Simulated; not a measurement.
Energy landscape near a ZrZnN2 structure

Level of theory: DFT PBE, scalar-relativistic, plane waves, PAW.

Plane waves to 420 eV, a k mesh through Γ of 9×9×6 on the computed 4-atom cell and Gaussian smearing (0.02 eV); no spin polarisation.

Reference cell:

```
Zr Zn N
1.0
     3.28126    0.00000    0.00000
    -1.64063    2.84165    0.00000
     0.00000    0.00000    5.28227
Zr Zn N
1 1 2
Direct
  0.00000 0.00000 0.00213
  0.66667 0.33333 0.45003
  0.33333 0.66667 0.26049
  0.66667 0.33333 0.81732
```

Each variant moves atoms of this cell by the vectors given, if any (Å), and then applies a symmetric strain (tensor components, Cartesian axes). The reference cell isn't relaxed at this level. Energies are per atom at zero smearing, counted from the lowest variant. Pressure is positive in compression.

1. strain (xx yy zz yz xz xy, %) 1.86 4.96 2.87 3.00 -2.81 2.48; moves: Zr1 (0.101, 0.012, 0.188); Zn2 (-0.099, 0.062, -0.048); N3 (-0.072, 0.014, -0.048); N4 (0.070, -0.087, -0.091)
2. no strain; moves: N3 (0.046, 0.057, -0.052)
3. strain (xx yy zz yz xz xy, %) -1.09 -1.09 -7.09 0.00 0.00 0.00; moves: Zr1 (0.000, 0.000, -0.105); Zn2 (0.000, 0.000, -0.145); N3 (0.000, 0.000, 0.010); N4 (0.000, 0.000, 0.240)
4. strain (xx yy zz yz xz xy, %) 3.92 3.92 -2.08 0.00 0.00 0.00; moves: Zr1 (0.000, 0.000, -0.290); Zn2 (0.000, 0.000, -0.132); N3 (0.000, 0.000, 0.383); N4 (0.000, 0.000, 0.039)
5. strain (xx yy zz yz xz xy, %) 3.96 2.30 6.13 -0.27 0.47 -1.44; moves: Zr1 (0.023, -0.013, 0.011); Zn2 (-0.024, 0.014, 0.001); N3 (-0.026, 0.015, 0.004); N4 (0.026, -0.015, -0.016)

```csv
result,ΔE (meV/atom),P (GPa),largest force (eV/Å),gap on mesh (eV)
A,0.0,3.50,0.65,2.12
B,85.2,-16.13,0.90,1.67
C,303.6,-1.58,2.78,0.82
D,265.8,-6.50,4.84,0.89
E,323.2,34.22,5.06,2.19
```

Which variant gave which result?

A is 2, B is 5, C is 4, D is 1, E is 3. The pressure falls as the cell grows: from the smallest volume to the largest the variants are 3, 2, 4, 1, 5.

An odd mesh misses points on the zone edge, so a gap read on it can be too wide.

Run times: 5 timed runs behind this (PBE single point; inputs of 4 atoms) took 18 to 69 s of wall time each (median 46 s), on one thread (processor not recorded). Launch command: `dft run input.yaml --threads 1 --pin off --max-ram 1331MiB --backend cpu --events-out ev --progress --plain --runs-dir out`. The program was a development build.
